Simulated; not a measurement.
Input, command and steps of a relaxation.

```yaml
crystal:
  lattice:
    - [4.4372973679, -1.6305750283, 0.0091596108]
    - [4.4372973679, 1.6305750283, 0.0091596108]
    - [-3.6630367482, 0.0, 6.5938012785]
  atoms:
    - { symbol: Nb, position: [0.8407426319, 0.8407426319, 0.7999485669] }
    - { symbol: Nb, position: [0.1592573681, 0.1592573681, 0.2000514331] }
    - { symbol: P, position: [0.5972124221, 0.5972124221, 0.8986468142] }
    - { symbol: P, position: [0.4027875779, 0.4027875779, 0.1013531858] }
    - { symbol: P, position: [0.1343831098, 0.1343831098, 0.5259152985] }
    - { symbol: P, position: [0.8656168902, 0.8656168902, 0.4740847015] }
basis:
  ecutwfc: 420
kpoints:
  mp_grid: { grid: [12, 12, 6] }
hamiltonian:
  xc: pbesol
scf:
  occupations: { method: gaussian, width: 0.1 }
output:
  forces: true
  stress: true
  eigenvalues: true
relax:
  adjacent_minimum: "off"
  f_tol: 0.008
  max_steps: 50
  cell: { stress_tol: 0.08, p_target: -2.0 }
```

```bash
dft run input.yaml --threads 1 --pin off --max-ram 2560MiB --backend cpu --events-out ev --progress --plain --runs-dir out
```

Computed with DFT PBEsol, scalar-relativistic, plane waves, PAW.

Of 5 frames 4 are shown, positions in Å and forces in eV/Å; the SCF threshold varies from step to step. Steps run on the plane waves of an earlier cell, with a Pulay correction in the pressure. The basis is chosen afresh for the last frame, the zero of the energies, and at times for earlier ones too; energy and pressure step there, also at an unchanged geometry. The relaxation lowers the enthalpy F + PV at the target pressure, so the free energy itself can rise.

```xyz
6
Lattice="4.4373 -1.6306 0.0092 4.4373 1.6306 0.0092 -3.6630 0.0000 6.5938" Properties=species:S:1:pos:R:3:forces:R:3 pbc="T T T" step=1 free_energy_over_end_meV_per_atom=1.85 pressure_GPa=-3.25
Nb    4.5310    0.0000    5.2901    0.0196    0.0000    0.0119
Nb    0.6805    0.0000    1.3220   -0.0196    0.0000   -0.0119
P     2.0082    0.0000    5.9364   -0.0772    0.0000    0.0673
P     3.2033    0.0000    0.6757    0.0772    0.0000   -0.0673
P    -0.7339    0.0000    3.4702    0.0162    0.0000    0.0185
P     5.9454    0.0000    3.1419   -0.0162    0.0000   -0.0185
6
Lattice="4.4169 -1.6304 0.0051 4.4169 1.6304 0.0051 -3.6522 0.0000 6.5618" Properties=species:S:1:pos:R:3:forces:R:3 pbc="T T T" step=2 free_energy_over_end_meV_per_atom=-0.46 pressure_GPa=-1.34
Nb    4.5059    0.0000    5.2600   -0.0264    0.0000   -0.0536
Nb    0.6759    0.0000    1.3120    0.0264    0.0000    0.0536
P     1.9896    0.0000    5.9073    0.0340    0.0000   -0.0303
P     3.1921    0.0000    0.6647   -0.0340    0.0000    0.0303
P    -0.7305    0.0000    3.4545   -0.0503    0.0000   -0.0264
P     5.9122    0.0000    3.1175    0.0503    0.0000    0.0264
6
Lattice="4.4227 -1.6277 0.0087 4.4227 1.6277 0.0087 -3.6517 0.0000 6.5807" Properties=species:S:1:pos:R:3:forces:R:3 pbc="T T T" step=3 free_energy_over_end_meV_per_atom=-0.12 pressure_GPa=-1.95
Nb    4.5147    0.0000    5.2782    0.0176    0.0000    0.0207
Nb    0.6790    0.0000    1.3199   -0.0176    0.0000   -0.0207
P     1.9975    0.0000    5.9287    0.0029    0.0000    0.0008
P     3.1963    0.0000    0.6695   -0.0029    0.0000   -0.0008
P    -0.7304    0.0000    3.4637   -0.0151    0.0000   -0.0009
P     5.9242    0.0000    3.1344    0.0151    0.0000    0.0009
6
Lattice="4.4228 -1.6290 0.0079 4.4228 1.6290 0.0079 -3.6529 0.0000 6.5796" Properties=species:S:1:pos:R:3:forces:R:3 pbc="T T T" step=5 free_energy_over_end_meV_per_atom=0.00 pressure_GPa=-2.03
Nb    4.5148    0.0000    5.2767    0.0018    0.0000    0.0008
Nb    0.6779    0.0000    1.3187   -0.0018    0.0000   -0.0008
P     1.9970    0.0000    5.9267   -0.0005    0.0000    0.0025
P     3.1957    0.0000    0.6687    0.0005    0.0000   -0.0025
P    -0.7313    0.0000    3.4633   -0.0073    0.0000   -0.0012
P     5.9241    0.0000    3.1321    0.0073    0.0000    0.0012
```

It took 49 s on 1 thread of AMD EPYC 9R45 96-Core Processor (Zen 5), with other jobs on the host, peak memory 0.83 GiB.